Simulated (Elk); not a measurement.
**Cu3Pt: equation of state with PBEsol**

Cu3Pt:

```xyz
4
Lattice="3.7100 0.0000 0.0000 0.0000 3.7100 0.0000 0.0000 0.0000 3.7100" Properties=species:S:1:pos:R:3 pbc="T T T"
Pt    0.0000    0.0000    0.0000
Cu    1.8550    1.8550    0.0000
Cu    1.8550    0.0000    1.8550
Cu    0.0000    1.8550    1.8550
```

* Program: Elk 11.2.3 (patched build)
* Task: equation of state
* Functional: PBEsol
* Potentials or basis: APW+lo converged
* rgkmax: 10
* k mesh: 7 × 7 × 7
* Occupations: fermi-dirac, width 0.05 eV
* Spin: no spin polarisation
* Muffin-tin radii: Cu 2.14, Pt 2.5 bohr
* gmaxvr: 20
* lmaxapw: 10
* lmaxo: 8
* nrmtscf: 1.5
* nxlo: 2
* lorbcnd: yes
* nempty: 8
* epspot: 1e-06
* epsengy: 1e-05
* maxscl: 120
* tforce: yes

The equilibrium volume is 12.34 Å³/atom and the bulk modulus is 197 GPa. The pressure derivative of the bulk modulus is 5.1.

Energy against volume, from the lowest point:
```
volume (Å³/atom)  energy (meV/atom)
          12.000               5.66
          12.256               0.00
          12.511               1.11
          12.766               8.21
          13.022              20.60
          13.277              37.58
          13.532              58.68
```

All runs of the series together: 9.4 min on 4 threads of Arm Neoverse V1 (shared host).

Spin-orbit coupling is left out, which matters for the levels of Pt.
